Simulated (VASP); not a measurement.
# Find the fault: PbTe, refit of a machine-learned force field

PbTe, Pnma (no. 62), 16 atoms in the cell. PBE, machine-learned force field (refit); PAW potentials Pb, Te (PBE set).

Spilling factor limit (0.9) was exceeded in ionic step 150; the run stopped itself.

The input:

INCAR.step1:
```
  ML_LMLFF = True
  ML_MODE = refit
  LWAVE = False
  LCHARG = False
  ML_WTOTEN = 1.0
  ML_SION1 = 0.5
  ML_AFILT2 = 0.002
  ML_EPS_LOW = 1E-11
  ML_MRB2 = 8
```

INCAR.step2:
```
  ML_LMLFF = True
  ML_MODE = run
  LWAVE = False
  LCHARG = False
  IBRION = 11
  ISIF = 2
  NSW = 14
  ISYM = 0
  ML_IERR = 1
  ML_OUTPUT_MODE = 1
```

INCAR.step3:
```
  ML_LMLFF = True
  ML_MODE = run
  LWAVE = False
  LCHARG = False
  IBRION = 0
  NSW = 300
  POTIM = 3
  TEBEG = 2000
  TEEND = 2000
  ISYM = 0
  MDALGO = 3
  LANGEVIN_GAMMA = 10 10
  ISIF = 2
  RANDOM_SEED = 112639 0 0
  ML_OUTBLOCK = 10
  NBLOCK = 300
  ML_IERR = 50
```

KPOINTS:
```
k-points
0
Gamma
  1 1 1
```

POSCAR.step1:
```
TePb
1.0
    7.9717385000      0.0000000000      0.0000000000
    0.0000000000      9.1411657800      0.0000000000
    0.0000000000      0.0000000000      7.9149684600
Pb Te
8 8
Direct
    0.9984680700      0.1250000000      0.2512549200
    0.9984680700      0.6250000000      0.2512549200
    0.4984680700      0.1250000000      0.2487450800
    0.4984680700      0.6250000000      0.2487450800
    0.5015319300      0.3750000000      0.7512549200
    0.5015319300      0.8750000000      0.7512549200
    0.0015319300      0.3750000000      0.7487450800
    0.0015319300      0.8750000000      0.7487450800
    0.7510934300      0.1250000000      0.9166170000
    0.7510934300      0.6250000000      0.9166170000
    0.2510934300      0.1250000000      0.5833830000
    0.2510934300      0.6250000000      0.5833830000
    0.7489065700      0.3750000000      0.4166170000
    0.7489065700      0.8750000000      0.4166170000
    0.2489065700      0.3750000000      0.0833830000
    0.2489065700      0.8750000000      0.0833830000
```

POSCAR.step2:
```
TePb
1.0
    8.026235000000      0.000000000000      0.000000000000
    0.000000000000      9.203656000000      0.000000000000
    0.000000000000      0.000000000000      7.969077000000
Pb Te
8 8
Direct
    0.987057000000      0.143099340000      0.263400760000
    0.963785750000      0.626076230000      0.248178440000
    0.487090400000      0.100509020000      0.228214430000
    0.485021070000      0.611351210000      0.241301670000
    0.525943700000      0.376753470000      0.761614650000
    0.506544430000      0.877126160000      0.735064830000
    0.019986420000      0.375585730000      0.734772380000
    0.015972950000      0.868435880000      0.746888950000
    0.749239590000      0.112648020000      0.888860010000
    0.744852500000      0.621080570000      0.909317940000
    0.240541090000      0.113196830000      0.581999120000
    0.242290350000      0.630082670000      0.580685160000
    0.717796530000      0.347686370000      0.406815890000
    0.732072910000      0.863541330000      0.427260540000
    0.239343420000      0.361891240000      0.050640490000
    0.249884420000      0.862256270000      0.065172650000
```

POSCAR.step3:
```
TePb
1.0
   24.078704329655      0.000000000000      0.000000000000
    0.000000000000     27.610969432198      0.000000000000
    0.000000000000      0.000000000000     15.938153292149
Pb Te
144 144
Direct
    0.332820000000      0.041670000000      0.125630000000
    0.332820000000      0.041670000000      0.625630000000
    0.332820000000      0.375000000000      0.125630000000
    0.332820000000      0.375000000000      0.625630000000
    0.332820000000      0.708330000000      0.125630000000
    0.332820000000      0.708330000000      0.625630000000
    0.666160000000      0.041670000000      0.125630000000
    0.666160000000      0.041670000000      0.625630000000
    0.666160000000      0.375000000000      0.125630000000
    0.666160000000      0.375000000000      0.625630000000
    0.666160000000      0.708330000000      0.125630000000
    0.666160000000      0.708330000000      0.625630000000
    0.999490000000      0.041670000000      0.125630000000
    0.999490000000      0.041670000000      0.625630000000
    0.999490000000      0.375000000000      0.125630000000
    0.999490000000      0.375000000000      0.625630000000
    0.999490000000      0.708330000000      0.125630000000
    0.999490000000      0.708330000000      0.625630000000
    0.332820000000      0.208330000000      0.125630000000
    0.332820000000      0.208330000000      0.625630000000
    0.332820000000      0.541670000000      0.125630000000
    0.332820000000      0.541670000000      0.625630000000
    0.332820000000      0.875000000000      0.125630000000
    0.332820000000      0.875000000000      0.625630000000
    0.666160000000      0.208330000000      0.125630000000
    0.666160000000      0.208330000000      0.625630000000
    0.666160000000      0.541670000000      0.125630000000
    0.666160000000      0.541670000000      0.625630000000
    0.666160000000      0.875000000000      0.125630000000
    0.666160000000      0.875000000000      0.625630000000
    0.999490000000      0.208330000000      0.125630000000
    0.999490000000      0.208330000000      0.625630000000
    0.999490000000      0.541670000000      0.125630000000
    0.999490000000      0.541670000000      0.625630000000
    0.999490000000      0.875000000000      0.125630000000
    0.999490000000      0.875000000000      0.625630000000
    0.166160000000      0.041670000000      0.124370000000
    0.166160000000      0.041670000000      0.624370000000
    0.166160000000      0.375000000000      0.124370000000
    0.166160000000      0.375000000000      0.624370000000
    0.166160000000      0.708330000000      0.124370000000
    0.166160000000      0.708330000000      0.624370000000
    0.499490000000      0.041670000000      0.124370000000
    0.499490000000      0.041670000000      0.624370000000
    0.499490000000      0.375000000000      0.124370000000
    0.499490000000      0.375000000000      0.624370000000
    0.499490000000      0.708330000000      0.124370000000
    0.499490000000      0.708330000000      0.624370000000
    0.832820000000      0.041670000000      0.124370000000
    0.832820000000      0.041670000000      0.624370000000
    0.832820000000      0.375000000000      0.124370000000
    0.832820000000      0.375000000000      0.624370000000
    0.832820000000      0.708330000000      0.124370000000
    0.832820000000      0.708330000000      0.624370000000
    0.166160000000      0.208330000000      0.124370000000
    0.166160000000      0.208330000000      0.624370000000
    0.166160000000      0.541670000000      0.124370000000
    0.166160000000      0.541670000000      0.624370000000
    0.166160000000      0.875000000000      0.124370000000
    0.166160000000      0.875000000000      0.624370000000
    0.499490000000      0.208330000000      0.124370000000
[... 180 lines left out ...]
    0.582970000000      0.291670000000      0.708310000000
    0.582970000000      0.625000000000      0.208310000000
    0.582970000000      0.625000000000      0.708310000000
    0.582970000000      0.958330000000      0.208310000000
    0.582970000000      0.958330000000      0.708310000000
    0.916300000000      0.291670000000      0.208310000000
    0.916300000000      0.291670000000      0.708310000000
    0.916300000000      0.625000000000      0.208310000000
    0.916300000000      0.625000000000      0.708310000000
    0.916300000000      0.958330000000      0.208310000000
    0.916300000000      0.958330000000      0.708310000000
    0.082970000000      0.125000000000      0.041690000000
    0.082970000000      0.125000000000      0.541690000000
    0.082970000000      0.458330000000      0.041690000000
    0.082970000000      0.458330000000      0.541690000000
    0.082970000000      0.791670000000      0.041690000000
    0.082970000000      0.791670000000      0.541690000000
    0.416300000000      0.125000000000      0.041690000000
    0.416300000000      0.125000000000      0.541690000000
    0.416300000000      0.458330000000      0.041690000000
    0.416300000000      0.458330000000      0.541690000000
    0.416300000000      0.791670000000      0.041690000000
    0.416300000000      0.791670000000      0.541690000000
    0.749640000000      0.125000000000      0.041690000000
    0.749640000000      0.125000000000      0.541690000000
    0.749640000000      0.458330000000      0.041690000000
    0.749640000000      0.458330000000      0.541690000000
    0.749640000000      0.791670000000      0.041690000000
    0.749640000000      0.791670000000      0.541690000000
    0.082970000000      0.291670000000      0.041690000000
    0.082970000000      0.291670000000      0.541690000000
    0.082970000000      0.625000000000      0.041690000000
    0.082970000000      0.625000000000      0.541690000000
    0.082970000000      0.958330000000      0.041690000000
    0.082970000000      0.958330000000      0.541690000000
    0.416300000000      0.291670000000      0.041690000000
    0.416300000000      0.291670000000      0.541690000000
    0.416300000000      0.625000000000      0.041690000000
    0.416300000000      0.625000000000      0.541690000000
    0.416300000000      0.958330000000      0.041690000000
    0.416300000000      0.958330000000      0.541690000000
    0.749640000000      0.291670000000      0.041690000000
    0.749640000000      0.291670000000      0.541690000000
    0.749640000000      0.625000000000      0.041690000000
    0.749640000000      0.625000000000      0.541690000000
    0.749640000000      0.958330000000      0.041690000000
    0.749640000000      0.958330000000      0.541690000000
```

1 further input file isn't shown.

Commands (each step's output is kept before the next begins):
```
cat potpaw_PBE.64/Pb/POTCAR potpaw_PBE.64/Te/POTCAR > POTCAR
cp ../ML_AB.train ML_AB
cp INCAR.step1 INCAR
cp POSCAR.step1 POSCAR
mpirun -np 4 vasp_gam > vasp.out
cp ML_FFN ML_FF
# POSCAR.test: 13 further structures after the one in POSCAR, taken evenly from XDATCAR of a force-field run
cp INCAR.step2 INCAR
cp POSCAR.step2 POSCAR
mpirun -np 4 vasp_gam < POSCAR.test > vasp.out
cp INCAR.step3 INCAR
cp POSCAR.step3 POSCAR
mpirun -np 4 vasp_gam > vasp.out
```

## Answer

Cause: run far above the training temperature. Hot atoms reach surroundings that the training never saw.

Changes that mend it:
```
(step 3)
- TEBEG = 2000
- TEEND = 2000
+ TEBEG = 300
+ TEEND = 300
```

Cost: 3 timed runs behind this (inputs of 16 atoms; 1 unconverged or failed) lasted 4.2 s to 3 min of wall time each, on 4 MPI ranks of AMD EPYC 9R45 (Zen 5). Among them: PBE relaxation, 3 min. The hosts were shared with other jobs.
